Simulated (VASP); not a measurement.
Input of a VASP 6.6.1 run:

The input INCAR:

```
  PREC = Accurate
  ENCUT = 900
  EDIFF = 1E-8
  ISMEAR = 0
  SIGMA = 0.05
  LREAL = F
  LASPH = T
  NELM = 100
  ALGO = Normal
  ISIF = 2
  LWAVE = F
  LCHARG = F
  GGA = PE
  NBANDS = 26
  ADDGRID = F
```

File KPOINTS:

```
Automatic mesh
0
Gamma
  8 8 8
```

Contents of POSCAR:

```
AlCu3
1.0
    0.0000000000      2.8880109880      2.8880109880
    2.8880109880      0.0000000000      2.8880109880
    2.8880109880      2.8880109880      0.0000000000
Cu Al
3 1
Direct
    0.7500000000      0.7500000000      0.7500000000
    0.2500000000      0.2500000000      0.2500000000
    0.5000000000      0.5000000000      0.5000000000
    0.0000000000      0.0000000000      0.0000000000
```

Potentials or basis: VASP PAW PBE potentials, release 64 (Cu, Al).

Launch:

```sh
$ cat potpaw_PBE.64/Cu/POTCAR potpaw_PBE.64/Al/POTCAR > POTCAR
$ mpirun -np 1 vasp_std > vasp.out
```

Predict the pressure.

6.3 GPa.

Predict the band gap on the k mesh.

none (metal or under the smearing width).

The PBE single point behind this (4 atoms in its input) took 85 s of wall time on one MPI rank of Intel Xeon Platinum 8259CL (Skylake/Cascade Lake). The host was shared with other jobs.
